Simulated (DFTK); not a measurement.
**Sb in DFTK: the effect of target pressure**

Sb:

```
Sb
1.0
    -1.87134    1.87134    1.87134
     1.87134   -1.87134    1.87134
     1.87134    1.87134   -1.87134
Sb
1
Cartesian
  0.0000 0.0000 0.0000
```

This isn't the form of Sb at room conditions, which is rhombohedral.

Alike in all runs:

| Property | Result |
| --- | --- |
| Program | DFTK 0.8.2 |
| Task | relaxation of cell and atoms |
| Functional | PBE |
| Potentials or basis | dojo.nc.sr.pbe.v0_4_1.standard.upf (PBE) |
| Cutoff | 1252 eV |
| k mesh | 7 × 7 × 7 |
| Occupations | fermi-dirac, width 0.05 eV |
| Spin | no spin polarisation |

Each run relaxes the cell or the atoms first.

Task: One run gave: relaxed volume 27.50 Å³/atom. Which target pressure did it use?
A. 30 GPa
B. 5 GPa
C. 10 GPa
D. 20 GPa
E. 0 GPa

Result: E.

```csv
target pressure,relaxed volume (Å³/atom)
0 GPa,27.50
5 GPa,25.26
10 GPa,23.93
20 GPa,22.08
30 GPa,20.74
```

Caveats: the volume moved by over 15 % (some runs).

Timing: 5 timed runs behind this (PBE cell relaxation) took 2.7 to 3.4 min of wall time each (median 2.8 min), on one thread of Intel Xeon 6975P-C (Granite Rapids). Launch command: `julia --threads=1 run.jl`. The hosts were shared, so the times are rough.
